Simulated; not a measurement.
MnPd: single point with PBE

MnPd:

```xyz
2
Lattice="2.8770 0.0000 0.0000 0.0000 2.8770 0.0000 0.0000 0.0000 3.5850" Properties=species:S:1:pos:R:3 pbc="T T T"
Pd    1.4385    1.4385    1.7925
Mn    0.0000    0.0000    0.0000
```

| Property | Result |
| --- | --- |
| Program | unnamed code |
| Task | single point |
| Functional | PBE |
| Potentials or basis | built-in PAW |
| Cutoff | 420 eV (not typed: the program's choice for these potentials) |
| k mesh | 9 × 9 × 8 |
| Occupations | gaussian, width 0.015 eV |
| Spin | collinear spin, ferromagnetic start |
| Starting moments | [0.0, 4.0] μB |

```json
{"Pressure": "3.0 GPa", "Band gap on the k mesh": "none (metal or under the smearing width)", "Net moment": "4.36 μB per cell", "Absolute moment": "4.46 μB per cell", "Site moments": "Pd +0.35; Mn +3.90 μB"}
```

Stress tensor (GPa, compression positive):
```
 4.64  0.00  0.00
 0.00  4.64  0.00
 0.00  0.00 -0.31
```

Levels at points of the mesh, in eV from the Fermi level:
Spin up:
```tsv
k point	band 17	band 18	band 19	band 20	band 21	band 22
(0.00, 0.00, 0.00)	-0.75	-0.49	-0.49	3.88	10.38	10.38
(0.00, 0.00, -0.50)	-1.76	-1.66	-1.52	-1.46	15.05	15.48
```
Spin down:
```csv
k point,band 11,band 12,band 13,band 14,band 15,band 16,band 17,band 18
"(0.00, 0.00, 0.00)",-4.43,-2.27,-2.27,-1.45,0.69,1.57,2.52,2.55
"(0.00, 0.00, -0.50)",-4.05,-2.16,-2.16,-1.48,-1.31,0.00,1.58,1.58
```

It took 2.5 s on 2 threads of Intel(R) Xeon(R) 6975P-C (Granite Rapids), with other jobs on the host, peak memory 0.4 GiB.
